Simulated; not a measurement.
**Formation energy of GdTiSi**

Computed with an electronic-structure code (plane waves, PAW, 420 eV cutoff): PBE, scalar-relativistic, collinear spin, 8×8×4 k-mesh, Gaussian smearing of 0.05 eV; PAW files: the program's generated set soft_2.

The chain of runs began from a cell as deposited in COD, expanded in volume.

The structure is tetragonal, space group P4/nmm (No. 129). Conventional cell: a = 4.053 Å, b = 4.053 Å, c = 7.645 Å, α = 90.00°, β = 90.00°, γ = 90.00°. Gd (site symmetry 4mm) has 5 Si at 3.00 to 3.22 Å and 4 Ti at 3.35 Å as nearest neighbours. Around Ti (site symmetry -4m2) lie 4 Si at 2.69 Å and 4 Ti at 2.87 Å. Si (site symmetry 4mm) has 4 Ti at 2.69 Å and 4 Gd at 3.00 Å as nearest neighbours. (Shells end 15 % past the nearest neighbour.)

The elements were computed in their standard states with the same datasets, cutoff and functional. The compound's run is ferromagnetic, with site spin moments Gd 7.15; Ti -0.36 μB. Total energies depend on the potentials used, so only differences within one code and one set of settings carry meaning.

Energy of the relaxed cell (6 atoms, smearing extrapolated to zero): -24939.332 eV. Elements, in eV/atom: Gd -9332.227, Ti -2499.667, Si -635.810.

Task: What is the formation energy?

Result: [-24939.332 − (2 × -9332.227 + 2 × -2499.667 + 2 × -635.810)] / 6 = -0.65 eV/atom, or -63 kJ per mole of atoms.

The value is for 0 K, without zero-point energy. A negative value shows stability against the elements alone, not against other compounds or structures.

Without a U the 4f levels of Gd lie too near the Fermi level, so their share of the states there, and what hangs on it, is overstated. These numbers lack spin–orbit coupling. The run wasn't fully tested for a lower electronic state. Site moments are of spin, integrated over atomic spheres.

Timing: the run behind this (6 atoms in its input, 2 SCF iterations) took 56 s of wall time on 4 threads of Intel Xeon Platinum 8375C (Ice Lake), with a peak memory of 1.5 GiB. The command was `dft run input.yaml --threads 4 --pin off --max-ram 8192MiB --backend cpu --events-out ev --progress --plain --runs-dir out`. The host was shared, so the time is rough. The program was a development build.
